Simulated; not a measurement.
## Ga₂AsP: a fit and a missing row

Ga₂AsP, R3m, a = 3.922 Å, c = 19.226 Å. The structure is a Materials Project entry; whether it is the stable form wasn't checked. The program: PBEsol, PAW, 420 eV, Γ-centred 12×12×12 mesh on 4 atoms, Gaussian smearing 0.02 eV; no spin polarisation. Shape and atoms are relaxed at each volume; pressure is positive in compression.

```
V (Å³/atom) P (GPa)
     20.064     5.46
     20.704     2.50
     21.345     0.00
     21.985        ?
     22.625    -3.90
```

**Question.** Take V0 = 21.345 Å³/atom, fit the third-order Birch–Murnaghan form to the other rows, and predict the missing pressure.

**Answer.** With the Eulerian strain f = ½[(V0/V)^(2/3) − 1] and y = P/[3f(1 + 2f)^(5/2)], the form is the line y = B0 + 1.5 B0 (B0′ − 4) f. Rows (f, y): 0.02106, 78.0; 0.01027, 77.1; -0.01904, 75.2. Means f = 0.004097, y = 76.767; Σ(Δf)² = 0.0008612, ΣΔfΔy = 0.05923; the slope is their ratio. y = 76.48 + 68.77 f GPa, so B0 = 76.5 GPa and B0′ = 4 + 2 × (68.77)/(3 × 76.48) = 4.60. At V = 21.985, f = -0.00975, y = 75.81 and P = -2.11 GPa. The run gave -2.11 GPa, the same to the digits shown.

Wall time of the runs with 4 atoms in the input, where recorded: PBEsol cell relaxation, 21 s on 4 threads; PBEsol fixed-volume relaxation (5 runs), 1.7 to 3.1 min each on one thread. They ran on various Arm Neoverse and Intel Xeon processors. Each time covers all that its run computed. The hosts were shared, and the program was a development build.
